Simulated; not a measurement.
Fe9Co7 (Pm-3m) under several functionals

Plane-wave DFT with scalar-relativistic PAW potentials. The same structure was relaxed (cell and atoms, symmetry kept) in separate runs at each level. Whether it is the stable form of this composition wasn't checked. Spin is collinear.

Task: How do the levels PBE, PBEsol, r2SCAN compare?

Result:
```tsv
level	cutoff (eV)	k mesh	V (Å³/atom)	a (Å)	B0 (GPa)	largest moment (μB)
PBEsol	420	6×6×6	11.032	5.609	219	2.73
r2SCAN	500	6×6×6	11.419	5.674	–	3.04
PBE	420	6×6×6	11.542	5.695	–	2.80
```

The usual order of volumes, PBEsol < PBE, holds here (11.032, 11.542 Å³/atom). As a rule PBEsol, built on the gradient expansion of slowly varying densities, lies between LDA and PBE; PBE's stronger gradient term for exchange weakens bonds. r2SCAN lies 1.1 % under PBE in volume.

The state reached may not be the lowest one. Only parallel moments were tried here.

Cost: 10 runs of about 83 core-minutes in all, on Intel Xeon 6975P-C (Granite Rapids), Intel Xeon Processor @ 2.50GHz (Skylake/Cascade Lake) (shared hosts).